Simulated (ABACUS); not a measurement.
Zr2Au:

```
Au Zr
1.0
    -1.63600    1.63600    5.75000
     1.63600   -1.63600    5.75000
     1.63600    1.63600   -5.75000
Au Zr
1 2
Cartesian
  0.0000 0.0000 0.0000
  0.0000 0.0000 7.5900
  0.0000 0.0000 3.9100
```

```yaml
Program: ABACUS 3.10.1
Task: single point
Functional: PBE
Potentials_or_basis: PseudoDojo NC SR 0.4.1 PBE standard
Cutoff: 1034 eV
Density_cutoff: 4136 eV
Basis: plane waves
k_mesh: 11 × 11 × 11
Occupations: fermi-dirac, width 0.05 eV
Spin: no spin polarisation
```

On this cell: pressure 5.0 GPa; largest force 0.077 eV/Å; band gap on the k mesh none (metal or under the smearing width).

The same run follows on a disturbed copy (atoms moved at random, drawn with an rms of 0.05 Å):

```
Au Zr
1.0
    -1.63600    1.63600    5.75000
     1.63600   -1.63600    5.75000
     1.63600    1.63600   -5.75000
Au Zr
1 2
Direct
  0.01317 0.00864 0.02358
  0.65030 0.66664 0.99362
  0.32925 0.33989 0.99463
```

What does the disturbed cell give?

The energy (extrapolated to zero smearing) moves by +5.9 meV/atom; pressure 5.1 GPa; largest force 0.389 eV/Å; band gap on the k mesh none (metal or under the smearing width).

Forces in eV/Å, atoms in the order of the input:
```
Au  -0.068 -0.276  0.009
Zr  -0.009  0.197 -0.336
Zr   0.076  0.080  0.327
```

Stress tensor (GPa, compression positive):
```
 5.00  0.03  0.05
 0.03  4.96 -0.10
 0.05 -0.10  5.34
```

Caveats: there are fewer bands than atomic start orbitals, so a level may be missed at k points of high symmetry.

Timing: of two timed runs behind this (PBE single point; inputs of 3 atoms), the shorter needed 82 s of wall time and the longer 6.7 min, on 4 MPI ranks of AMD EPYC 9R45 (Zen 5). Launch command: `OMP_NUM_THREADS=1 mpirun -np 4 abacus > log`. The hosts were shared with other jobs.
